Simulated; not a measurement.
# SnS (Cmcm): further runs

The runs below take SnS through relaxation of cell and atoms, single point, with PBE+D4, PBE.

Everything below comes from runs of the program. Logs are shortened: lines on timing, memory, paths and dates and some standing lists are left out, and cuts for length are marked.

## Step 1: The structure

It takes space group Cmcm (No. 63, orthorhombic). The conventional cell has a = 4.148 Å, b = 11.480 Å, c = 4.177 Å, α = 90.00°, β = 90.00°, γ = 90.00°. Sn (site symmetry m2m) is surrounded by 5 S at 2.63 to 2.96 Å. Around S (site symmetry m2m) lie 5 Sn at 2.63 to 2.96 Å.

Measurements of this composition are mostly on another form, of space group No. 62.

## Step 2: Relaxation of cell and atoms, PBE+D4

Contents of input.yaml:

```yaml
crystal:
  lattice:
    - [2.074, -5.74, 0.0]
    - [2.074, 5.74, 0.0]
    - [0.0, 0.0, 4.177]
  atoms:
    - { symbol: Sn, position: [0.12, 0.88, 0.75] }
    - { symbol: Sn, position: [0.88, 0.12, 0.25] }
    - { symbol: S, position: [0.349, 0.651, 0.75] }
    - { symbol: S, position: [0.651, 0.349, 0.25] }
hamiltonian:
  xc: pbe
  pseudopotentials: { kind: paw }
  dispersion: d4
kpoints:
  mp_grid: { grid: [7, 7, 7] }
scf:
  occupations: { method: fermi_dirac, width: 0.05 }
output:
  forces: true
  stress: true
relax:
  f_tol: 0.01
  max_steps: 40
  cell: { stress_tol: 0.05 }
```

Potentials or basis: built-in PAW.

On the command line:

```sh
$ dft run input.yaml --threads 2 --pin off --max-ram 5632MiB --backend cpu --events-out ev --progress --plain --runs-dir out
```

The program printed:

```text
Warning: RAYON_NUM_THREADS=2 ignored (pool sized by the plan → 2); use --threads N
Engine: dft, x86_64-unknown-linux-gnu
Pseudopotentials: kind: paw
Pseudopotential: Sn, paw, valence charge 14, recommended cutoff 420 eV (normal), Sn.paw
Pseudopotential: S, paw, valence charge 6, recommended cutoff 420 eV (normal), S.paw
Functional definition: PBE
  parameter kappa = 0.804
  parameter beta = 0.06672455060314922
  exchange = pbe_x(kappa = kappa, mu = beta*pi^2/3)
  correlation = pbe_c(beta = beta)
Crystal: 4 atoms, lattice volume = 99.452 Å³
Basis set: ecut = 420 eV, 1941 PW (Γ), exchange–correlation on 90×90×60 points (8 copies of the dense FFT grid, shifted against one another)
Bands: 24, of which v1, the nominal top of the filled ones, is band 20 counted from 1 (19 counted from 0)
Symmetry: 8 space group operations
Space group: Cmcm (ITA 63), of the structure as read, at distance tolerance 4.6e-5 Å
k-points: 64 of 343
Non-local potential: Sn, projectors of the file, l = 0: 2, l = 1: 2, l = 2: 2, l = 3: 2
Non-local potential: S, projectors of the file, l = 0: 2, l = 1: 2, l = 2: 2
PAW form: soft (Blöchl's): semilocal exchange-correlation on the pseudo side does not see the compensation charge
PAW one-centre angular grid: Sn, 590 points (default); XC on 64 Gauss nodes
PAW one-centre angular grid: S, 110 points (default); XC on 64 Gauss nodes
Initial density: superposition of atomic densities (neutral atoms: chi_scale 0, normalization atom), corrected by the library's trained network
Initial wavefunctions: pseudopotential atomic-orbital guess
Functional: x = pbe(κ = 0.804, μ = 0.2195149727645171), c = pbe(β = 0.06672455060314922)
SCF iter   1: F=—  HF=-13855.713316 eV  |F-HF|=—  |Δ(HF+E_count)|=         —  Δρ=1.41e-3  dr2=1.90e-3  ethr=1.77e-3  ⟨swp⟩=6.6  Hψ=7472  notcnv=0
preconditioner: auto → Resta (q_TF=auto, 2.344 Å⁻¹)  ε∞=3.2  [insulator: Δε(μ)=0.853 eV  Ē_g=16.039 eV  σ=0.050 eV  W_gap=1.00  n_scr=26 (ndim 8)  ℏωp=23.5 eV  f_vac=0.000  D(μ)=0.00/eV (n_scr^D=0)  ε∞_Penn≈3.2]
SCF iter   2: F=—  HF=-13855.712343 eV  |F-HF|=—  |Δ(HF+E_count)|=   9.73e-4  Δρ=7.37e-4  dr2=3.85e-4  ethr=4.75e-6  ⟨swp⟩=2.0  Hψ=3364  notcnv=0
SCF iter   3: F=—  HF=-13855.712598 eV  |F-HF|=—  |Δ(HF+E_count)|=   2.55e-4  Δρ=3.13e-4  dr2=6.93e-5  ethr=9.61e-7  ⟨swp⟩=2.0  Hψ=2813  notcnv=0
SCF iter   4: F=—  HF=-13855.712569 eV  |F-HF|=—  |Δ(HF+E_count)|=   2.91e-5  Δρ=8.09e-5  dr2=5.54e-6  ethr=1.73e-7  ⟨swp⟩=2.0  Hψ=2047  notcnv=0
SCF iter   5: F=—  HF=-13855.712571 eV  |F-HF|=—  |Δ(HF+E_count)|=   2.04e-6  Δρ=1.36e-5  dr2=2.61e-7  ethr=1.38e-8  ⟨swp⟩=2.0  Hψ=2816  notcnv=0
SCF iter   6: F=-13855.712571 eV  HF=-13855.712571 eV  |F-HF|=1.80e-8  |Δ(HF+E_count)|=   9.66e-8  Δρ=4.74e-6  dr2=1.95e-8  ethr=2.50e-10  ⟨swp⟩=5.2  Hψ=5595  notcnv=0
SCF 1 converged in 6 iterations: F = -13855.712571 eV  dr2 = 1.95e-8
relax step   1: F+E_penalty+E_count = -13855.71257087 eV  Δ(F+E_penalty+E_count) = +0.000e0 eV  max|allowed force component| = 4.310e-1 eV/Å  Δτ_max = 0.0000 Å  P = -3.491 GPa  Ω = 99.452 Å³  (6 SCF iters, dr2 threshold 1.00e-7 eV, accepted)
Crystal: 4 atoms, lattice volume = 90.643 Å³
Basis set: ecut = 420 eV, 1777 PW (Γ), exchange–correlation on 90×90×60 points (8 copies of the dense FFT grid, shifted against one another)
Initial density: handed on by an earlier stage of this run
Initial wavefunctions: those handed on with the density
iter 1 solved again at ethr=1.82e-4 eV; its pass at ethr=3.10e-3 eV (dr2=7.28e-2 eV) is discarded
SCF iter   1: F=—  HF=-13855.659420 eV  |F-HF|=—  |Δ(HF+E_count)|=         —  Δρ=9.95e-3  dr2=7.21e-2  ethr=1.82e-4  ⟨swp⟩=1.3  Hψ=9982  notcnv=0
preconditioner: auto → Resta (q_TF=auto, 2.381 Å⁻¹)  ε∞=3.2  [insulator: Δε(μ)=0.264 eV  Ē_g=16.571 eV  σ=0.050 eV  W_gap=0.87  n_scr=26 (ndim 8)  ℏωp=24.7 eV  f_vac=0.000  D(μ)=0.03/eV (n_scr^D=0)  ε∞_Penn≈3.2]
SCF iter   2: F=—  HF=-13855.644737 eV  |F-HF|=—  |Δ(HF+E_count)|=   1.47e-2  Δρ=5.37e-3  dr2=1.92e-2  ethr=1.80e-4  ⟨swp⟩=3.0  Hψ=2975  notcnv=0
SCF iter   3: F=—  HF=-13855.641231 eV  |F-HF|=—  |Δ(HF+E_count)|=   3.51e-3  Δρ=1.12e-3  dr2=1.30e-3  ethr=4.81e-5  ⟨swp⟩=1.1  Hψ=1598  notcnv=0
SCF iter   4: F=—  HF=-13855.641068 eV  |F-HF|=—  |Δ(HF+E_count)|=   1.63e-4  Δρ=1.99e-4  dr2=3.01e-5  ethr=3.25e-6  ⟨swp⟩=2.3  Hψ=2629  notcnv=0
SCF iter   5: F=—  HF=-13855.641055 eV  |F-HF|=—  |Δ(HF+E_count)|=   1.27e-5  Δρ=5.36e-5  dr2=2.47e-6  ethr=7.52e-8  ⟨swp⟩=2.1  Hψ=2480  notcnv=0
SCF iter   6: F=-13855.641056 eV  HF=-13855.641056 eV  |F-HF|=9.73e-8  |Δ(HF+E_count)|=   7.13e-7  Δρ=1.09e-5  dr2=9.32e-8  ethr=1.00e-9  ⟨swp⟩=5.4  Hψ=6004  notcnv=0
SCF 2 converged in 6 iterations: F = -13855.641056 eV  dr2 = 9.32e-8
relax step   2: F+E_penalty+E_count = -13855.64105585 eV  Δ(F+E_penalty+E_count) = +7.152e-2 eV  max|allowed force component| = 7.059e-1 eV/Å  Δτ_max = 0.1878 Å  P = +3.720 GPa  Ω = 90.643 Å³  energy of the carried Pulay correction = +1.541e-3 eV  (6 SCF iters, dr2 threshold 4.00e-7 eV, rejected (line search))
Crystal: 4 atoms, lattice volume = 93.295 Å³
Basis set: ecut = 420 eV, 1813 PW (Γ), exchange–correlation on 90×90×60 points (8 copies of the dense FFT grid, shifted against one another)
iter 1 solved again at ethr=1.48e-4 eV; its pass at ethr=3.10e-3 eV (dr2=5.93e-2 eV) is discarded
SCF iter   1: F=—  HF=-13855.812060 eV  |F-HF|=—  |Δ(HF+E_count)|=         —  Δρ=7.71e-3  dr2=5.99e-2  ethr=1.48e-4  ⟨swp⟩=1.9  Hψ=10009  notcnv=0
preconditioner: auto → Resta (q_TF=auto, 2.369 Å⁻¹)  ε∞=3.2  [insulator: Δε(μ)=0.450 eV  Ē_g=16.215 eV  σ=0.050 eV  W_gap=0.98  n_scr=26 (ndim 8)  ℏωp=24.3 eV  f_vac=0.000  D(μ)=0.01/eV (n_scr^D=0)  ε∞_Penn≈3.2]
SCF iter   2: F=—  HF=-13855.801208 eV  |F-HF|=—  |Δ(HF+E_count)|=   1.09e-2  Δρ=3.98e-3  dr2=1.11e-2  ethr=1.48e-4  ⟨swp⟩=2.3  Hψ=2464  notcnv=0
SCF iter   3: F=—  HF=-13855.800076 eV  |F-HF|=—  |Δ(HF+E_count)|=   1.13e-3  Δρ=1.10e-3  dr2=1.01e-3  ethr=2.77e-5  ⟨swp⟩=1.3  Hψ=1623  notcnv=0
SCF iter   4: F=—  HF=-13855.800073 eV  |F-HF|=—  |Δ(HF+E_count)|=   3.10e-6  Δρ=1.40e-4  dr2=1.73e-5  ethr=2.53e-6  ⟨swp⟩=2.8  Hψ=2822  notcnv=0
SCF iter   5: F=—  HF=-13855.800003 eV  |F-HF|=—  |Δ(HF+E_count)|=   7.00e-5  Δρ=3.40e-5  dr2=1.12e-6  ethr=4.32e-8  ⟨swp⟩=2.0  Hψ=2797  notcnv=0
SCF iter   6: F=—  HF=-13855.800006 eV  |F-HF|=—  |Δ(HF+E_count)|=   2.97e-6  Δρ=9.40e-6  dr2=1.10e-7  ethr=2.79e-9  ⟨swp⟩=2.0  Hψ=2630  notcnv=0
SCF iter   7: F=—  HF=-13855.800006 eV  |F-HF|=—  |Δ(HF+E_count)|=   3.73e-8  Δρ=3.02e-6  dr2=1.12e-8  ethr=2.76e-10  ⟨swp⟩=2.7  Hψ=2696  notcnv=0
SCF iter   8: F=—  HF=-13855.800006 eV  |F-HF|=—  |Δ(HF+E_count)|=   2.13e-9  Δρ=6.57e-7  dr2=5.50e-10  ethr=2.81e-11  ⟨swp⟩=2.0  Hψ=2176  notcnv=0
SCF iter   9: F=-13855.800006 eV  HF=-13855.800006 eV  |F-HF|=1.46e-11  |Δ(HF+E_count)|=  5.57e-10  Δρ=1.62e-7  dr2=2.38e-11  ethr=1.00e-12  ⟨swp⟩=5.5  Hψ=6175  notcnv=0
SCF 3 converged in 9 iterations: F = -13855.800006 eV  dr2 = 2.38e-11
relax step   3: F+E_penalty+E_count = -13855.80000582 eV  Δ(F+E_penalty+E_count) = -8.743e-2 eV  max|allowed force component| = 4.304e-2 eV/Å  Δτ_max = 0.0592 Å  P = -0.205 GPa  Ω = 93.295 Å³  energy of the carried Pulay correction = +1.062e-3 eV  (9 SCF iters, accepted)
Crystal: 4 atoms, lattice volume = 94.001 Å³
Basis set: ecut = 420 eV, 1833 PW (Γ), exchange–correlation on 90×90×60 points (8 copies of the dense FFT grid, shifted against one another)
iter 1 solved again at ethr=2.76e-6 eV; its pass at ethr=3.10e-3 eV (dr2=1.10e-3 eV) is discarded
SCF iter   1: F=—  HF=-13855.801642 eV  |F-HF|=—  |Δ(HF+E_count)|=         —  Δρ=8.64e-4  dr2=1.07e-3  ethr=2.76e-6  ⟨swp⟩=2.0  Hψ=10250  notcnv=0
preconditioner: auto → Resta (q_TF=auto, 2.366 Å⁻¹)  ε∞=3.2  [insulator: Δε(μ)=0.345 eV  Ē_g=16.288 eV  σ=0.050 eV  W_gap=0.94  n_scr=26 (ndim 8)  ℏωp=24.2 eV  f_vac=0.000  D(μ)=0.02/eV (n_scr^D=0)  ε∞_Penn≈3.2]
SCF iter   2: F=—  HF=-13855.801426 eV  |F-HF|=—  |Δ(HF+E_count)|=   2.16e-4  Δρ=4.75e-4  dr2=2.25e-4  ethr=2.66e-6  ⟨swp⟩=2.4  Hψ=2066  notcnv=0
SCF iter   3: F=—  HF=-13855.801327 eV  |F-HF|=—  |Δ(HF+E_count)|=   9.87e-5  Δρ=1.02e-4  dr2=1.30e-5  ethr=5.61e-7  ⟨swp⟩=2.2  Hψ=2069  notcnv=0
SCF iter   4: F=-13855.801327 eV  HF=-13855.801327 eV  |F-HF|=1.16e-7  |Δ(HF+E_count)|=   5.74e-7  Δρ=2.24e-5  dr2=3.82e-7  ethr=1.00e-9  ⟨swp⟩=4.0  Hψ=6949  notcnv=0
SCF 4 converged in 4 iterations: F = -13855.801327 eV  dr2 = 3.82e-7
relax step   4: F+E_penalty+E_count = -13855.80132691 eV  Δ(F+E_penalty+E_count) = -1.321e-3 eV  max|allowed force component| = 6.178e-2 eV/Å  Δτ_max = 0.0217 Å  P = -0.053 GPa  Ω = 94.001 Å³  energy of the carried Pulay correction = +9.368e-4 eV  (4 SCF iters, dr2 threshold 4.00e-7 eV, accepted)
Crystal: 4 atoms, lattice volume = 93.494 Å³
iter 1 solved again at ethr=1.07e-6 eV; its pass at ethr=3.10e-3 eV (dr2=4.28e-4 eV) is discarded
SCF iter   1: F=—  HF=-13855.802710 eV  |F-HF|=—  |Δ(HF+E_count)|=         —  Δρ=6.46e-4  dr2=4.79e-4  ethr=1.07e-6  ⟨swp⟩=3.0  Hψ=9388  notcnv=0
preconditioner: auto → Resta (q_TF=auto, 2.368 Å⁻¹)  ε∞=3.2  [insulator: Δε(μ)=0.325 eV  Ē_g=16.274 eV  σ=0.050 eV  W_gap=0.93  n_scr=26 (ndim 8)  ℏωp=24.3 eV  f_vac=0.000  D(μ)=0.02/eV (n_scr^D=0)  ε∞_Penn≈3.2]
SCF iter   2: F=—  HF=-13855.802618 eV  |F-HF|=—  |Δ(HF+E_count)|=   9.21e-5  Δρ=3.26e-4  dr2=6.88e-5  ethr=1.07e-6  ⟨swp⟩=2.4  Hψ=2348  notcnv=0
SCF iter   3: F=—  HF=-13855.802558 eV  |F-HF|=—  |Δ(HF+E_count)|=   5.98e-5  Δρ=1.01e-4  dr2=7.34e-6  ethr=1.72e-7  ⟨swp⟩=2.2  Hψ=2121  notcnv=0
SCF iter   4: F=-13855.802558 eV  HF=-13855.802558 eV  |F-HF|=1.62e-8  |Δ(HF+E_count)|=   3.01e-7  Δρ=1.31e-5  dr2=1.56e-7  ethr=5.96e-10  ⟨swp⟩=4.0  Hψ=6875  notcnv=0
SCF 5 converged in 4 iterations: F = -13855.802558 eV  dr2 = 1.56e-7
relax step   5: F+E_penalty+E_count = -13855.80255803 eV  Δ(F+E_penalty+E_count) = -1.231e-3 eV  max|allowed force component| = 3.878e-3 eV/Å  Δτ_max = 0.0152 Å  P = -0.017 GPa  Ω = 93.494 Å³  energy of the carried Pulay correction = +1.027e-3 eV  (4 SCF iters, dr2 threshold 2.39e-7 eV, accepted)
Crystal: 4 atoms, lattice volume = 93.444 Å³
iter 1 solved again at ethr=1.29e-8 eV; its pass at ethr=3.10e-3 eV (dr2=5.18e-6 eV) is discarded
SCF iter   1: F=—  HF=-13855.802648 eV  |F-HF|=—  |Δ(HF+E_count)|=         —  Δρ=6.61e-5  dr2=5.40e-6  ethr=1.29e-8  ⟨swp⟩=3.0  Hψ=9540  notcnv=0
preconditioner: auto → Resta (q_TF=auto, 2.369 Å⁻¹)  ε∞=3.2  [insulator: Δε(μ)=0.339 eV  Ē_g=16.279 eV  σ=0.050 eV  W_gap=0.93  n_scr=26 (ndim 8)  ℏωp=24.3 eV  f_vac=0.000  D(μ)=0.02/eV (n_scr^D=0)  ε∞_Penn≈3.2]
SCF iter   2: F=—  HF=-13855.802592 eV  |F-HF|=—  |Δ(HF+E_count)|=   5.56e-5  Δρ=3.72e-5  dr2=1.66e-6  ethr=1.29e-8  ⟨swp⟩=1.1  Hψ=1544  notcnv=0
SCF iter   3: F=—  HF=-13855.802592 eV  |F-HF|=—  |Δ(HF+E_count)|=   1.57e-7  Δρ=6.99e-6  dr2=6.77e-8  ethr=4.14e-9  ⟨swp⟩=2.2  Hψ=2159  notcnv=0
SCF iter   4: F=-13855.802592 eV  HF=-13855.802592 eV  |F-HF|=1.87e-9  |Δ(HF+E_count)|=   4.67e-9  Δρ=2.32e-6  dr2=4.83e-9  ethr=2.40e-11  ⟨swp⟩=5.2  Hψ=6088  notcnv=0
SCF 6 converged in 4 iterations: F = -13855.802592 eV  dr2 = 4.83e-9
relax step   6: F+E_penalty+E_count = -13855.80259202 eV  Δ(F+E_penalty+E_count) = -3.399e-5 eV  max|allowed force component| = 2.247e-3 eV/Å  Δτ_max = 0.0009 Å  P = +0.009 GPa  Ω = 93.444 Å³  energy of the carried Pulay correction = +1.036e-3 eV  (4 SCF iters, dr2 threshold 9.60e-9 eV, accepted)
Initial wavefunctions: pseudopotential atomic-orbital guess (no wavefunctions were taken with the density)
iter 1 solved again at ethr=2.00e-7 eV; its pass at ethr=3.10e-3 eV (dr2=8.02e-5 eV) is discarded
SCF iter   1: F=—  HF=-13855.801612 eV  |F-HF|=—  |Δ(HF+E_count)|=         —  Δρ=5.41e-5  dr2=3.84e-7  ethr=2.00e-7  ⟨swp⟩=3.1  Hψ=11428  notcnv=0
preconditioner: auto → Resta (q_TF=auto, 2.369 Å⁻¹)  ε∞=3.2  [insulator: Δε(μ)=0.339 eV  Ē_g=16.280 eV  σ=0.050 eV  W_gap=0.93  n_scr=26 (ndim 8)  ℏωp=24.3 eV  f_vac=0.000  D(μ)=0.02/eV (n_scr^D=0)  ε∞_Penn≈3.2]
SCF iter   2: F=—  HF=-13855.801559 eV  |F-HF|=—  |Δ(HF+E_count)|=   5.31e-5  Δρ=2.71e-5  dr2=1.02e-7  ethr=9.61e-10  ⟨swp⟩=2.1  Hψ=2817  notcnv=0
SCF iter   3: F=—  HF=-13855.801559 eV  |F-HF|=—  |Δ(HF+E_count)|=   3.22e-7  Δρ=5.05e-6  dr2=6.96e-9  ethr=2.55e-10  ⟨swp⟩=2.0  Hψ=2816  notcnv=0
SCF iter   4: F=—  HF=-13855.801559 eV  |F-HF|=—  |Δ(HF+E_count)|=   1.06e-8  Δρ=6.22e-7  dr2=4.09e-10  ethr=1.74e-11  ⟨swp⟩=2.0  Hψ=2176  notcnv=0
SCF iter   5: F=-13855.801559 eV  HF=-13855.801559 eV  |F-HF|=7.28e-12  |Δ(HF+E_count)|=  5.46e-11  Δρ=1.42e-7  dr2=1.16e-11  ethr=1.00e-12  ⟨swp⟩=4.0  Hψ=6451  notcnv=0
SCF 7 converged in 5 iterations: F = -13855.801559 eV  dr2 = 1.16e-11
relax step   7: F+E_penalty+E_count = -13855.80155906 eV  Δ(F+E_penalty+E_count) = +1.033e-3 eV  max|allowed force component| = 2.508e-3 eV/Å  Δτ_max = 0.0000 Å  P = +0.010 GPa  Ω = 93.444 Å³  stress off target by 1.79e-2 GPa  SCF on the basis re-selected at this cell (its energy is not comparable with the rows above)  (5 SCF iters)
basis re-selected at this cell: Δ(F+E_penalty+E_count) = +1.033e-3 eV, ΔP = +0.001 GPa vs the last step (what re-selecting the basis moved, of the pressure what is left beyond the Pulay correction that the steps carried, after the strain that the cell walked since its last selection, with what the two solves' SCF thresholds leave and, on support functions, any second-order correction that the steps lacked; it is no measure of the basis error at this ecutwfc). This SCF's stress stands 1.79e-2 GPa from its target on what of the cell is left free (relax.cell.stress_tol is 5.00e-2 GPa) and its largest allowed force component is 2.51e-3 eV/Å (relax.f_tol is 1.00e-2 eV/Å): within both
SCF converged after 5 iterations
Free energy (F): -13855.801559 eV
Harris-Foulkes:  -13855.801559 eV  (|F-HF|=7.28e-12)
Internal energy: -13855.801355 eV  (E = F + TS)
E sigma→0 (E₀):  -13855.801457 eV
Entropy (-TS):   -0.000204 eV (-0.051 meV/atom)
Fermi energy:    9.191048 eV
--- Per-component energies (eV) ---
  E_band       = -184.540880
  E_kinetic    = 584.625421
  E_local      = -2074.758834  (includes V_loc(G=0)·N_el)
  E_nonlocal   = -8.237607
  E_hartree    = 1196.727146
  E_xc         = -961.160632
  E_vxc        = -368.634813  (∫ρ·V_xc dr)
  E_paw        = -9467.507248  (= ΣΔE_a)
  E_vpaw       = -710.989303  (= ΣTr[D̂ρ^β])
  E_aug_tail   = 0.000002  (compensation charges beyond the density's cutoff)
  E_ewald      = -3123.948755
  E_disp       = -1.540850  (pairwise vdW)
  E_smearing   = -0.000204  (= −TS)
  E_closure    = 0.000000  (closes the sum)
  Σ components = -13855.801559   (vs F -13855.801559, Δ=0.00e0)
--- Forces (eV/Å), atoms counted from 1 ---
  atom   1  Sn     0.00000000     0.00081464    -0.00000000
  atom   2  Sn     0.00000000    -0.00081464     0.00000000
  atom   3  S      0.00000000    -0.00250812     0.00000000
  atom   4  S      0.00000000     0.00250812    -0.00000000
  max |Σ_I F_I| component: 4.34e-19 eV/Å
--- Stress (GPa, compression-positive) ---
        0.017937       0.000000       0.000000
        0.000000       0.017182       0.000000
        0.000000       0.000000      -0.006479
  P = ⅓ Tr σ = 0.0095 GPa (0.095 kbar)
--- Relaxed structure (6 steps of the walk, 5 accepted, 1 SCFs on fresh bases) ---
  F+E_penalty+E_count = -13855.80155906 eV   max|allowed force component| = 2.508e-3 eV/Å   (the final SCF, on the basis selected at the relaxed cell)
  cell:  # Å, volume = 93.4435 Å³
    - [2.027095865901047, -5.675458098094102, 0.0]
    - [2.027095865901047, 5.675458098094102, 0.0]
    - [0.0, 0.0, 4.061103739517075]
  atoms:
    - { symbol: Sn, position: [0.12325477031511095, 0.876745229684889, 0.7499999999999999] }
    - { symbol: Sn, position: [0.876745229684889, 0.12325477031511095, 0.25] }
    - { symbol: S, position: [0.3521820816217227, 0.6478179183782773, 0.7499999999999999] }
    - { symbol: S, position: [0.6478179183782773, 0.3521820816217227, 0.25] }
```

Wall time 53 s (2 threads of AMD EPYC (Zen 3), shared host); peak memory 0.5 GiB.

What came out:

```yaml
Free_energy: -13855.8016 eV
Relaxed_volume: 23.36 Å³/atom
Relaxed_cell: a = 6.027 Å, b = 6.027 Å, c = 4.061 Å, α = 90.00°, β = 90.00°, γ = 140.69°
Space_group_after_relaxing_to_0.05_Å: Cmcm (No. 63)
Energy_gained_by_relaxing: 22.2 meV/atom
Ionic_steps: 6
Pressure_after_relaxing: 0.0 GPa
```

Forces on the atoms (eV/Å):
```
Sn   0.000  0.001  0.000
Sn   0.000 -0.001  0.000
S    0.000 -0.003  0.000
S    0.000  0.003  0.000
```

The path:
| step | energy change (eV) | largest force (eV/Å) | volume (Å³) |
| --- | --- | --- | --- |
| 1 | 0.0000 | 0.4310 | 99.45 |
| 2 | -0.0874 | 0.0430 | 93.30 |
| 3 | -0.0888 | 0.0618 | 94.00 |
| 4 | -0.0900 | 0.0039 | 93.49 |
| 5 | -0.0900 | 0.0022 | 93.44 |
| 6 | -0.0890 | 0.0025 | 93.44 |

Final structure:
```cif
data_structure
_symmetry_space_group_name_H-M 'P 1'
_symmetry_Int_Tables_number 1
_cell_length_a 6.0266
_cell_length_b 6.0266
_cell_length_c 4.0611
_cell_angle_alpha 90.000
_cell_angle_beta 90.000
_cell_angle_gamma 140.690
_cell_volume 93.44
loop_
_atom_site_label
_atom_site_type_symbol
_atom_site_fract_x
_atom_site_fract_y
_atom_site_fract_z
_atom_site_occupancy
Sn1 Sn 0.12325 0.87675 0.75000 1
Sn2 Sn 0.87675 0.12325 0.25000 1
S1 S 0.35218 0.64782 0.75000 1
S2 S 0.64782 0.35218 0.25000 1
```

Caveat: the plane-wave basis is chosen anew once the cell has moved, so the energies of steps on either side of that aren't comparable.

## Step 3: Single point, PBE

input.yaml: that of step 2 with these lines changed.

```diff
@@ -13,3 +13,2 @@
   pseudopotentials: { kind: paw }
-  dispersion: d4
 kpoints:
@@ -17,3 +16,3 @@
 scf:
-  occupations: { method: fermi_dirac, width: 0.05 }
+  occupations: { method: gaussian, width: 0.013 }
 output:
@@ -21,5 +20,2 @@
   stress: true
-relax:
-  f_tol: 0.01
-  max_steps: 40
-  cell: { stress_tol: 0.05 }
+  eigenvalues: true
```

Potentials or basis: built-in PAW.

On the command line:

```sh
$ dft run input.yaml --threads 2 --pin off --max-ram 5632MiB --backend cpu --events-out ev --progress --plain --runs-dir out
```

Run time: 5.9 s. Hardware: 2 threads of AMD EPYC (Zen 3), shared host; peak memory 0.47 GiB.

Results (log left out):

- Free energy: -13854.2573 eV
- Pressure: -1.4 GPa
- Largest force: 0.427 eV/Å
- Band gap on the k mesh: 0.85 eV, indirect (least direct gap 0.98 eV)

Forces on the atoms (eV/Å):
```
Sn   0.000 -0.427  0.000
Sn   0.000  0.427  0.000
S    0.000  0.036  0.000
S    0.000 -0.036  0.000
```

Stress tensor (GPa, compression positive):
```
-1.88  0.00  0.00
 0.00 -0.33  0.00
 0.00  0.00 -1.88
```

Levels at points of the mesh, in eV from the valence-band top:
```csv
k point,band 18,band 19,band 20,band 21,band 22,band 23
"(0.00, 0.00, 0.00)",-2.17,-1.70,-0.54,3.86,3.91,4.08
```

Caveat: odd divisions of the mesh miss points on the zone boundary, where band edges often lie, so the gap on the mesh can be too wide; spin-orbit coupling is left out, which moves the levels of the heavy elements; the cell was measured hot, at 905 K.
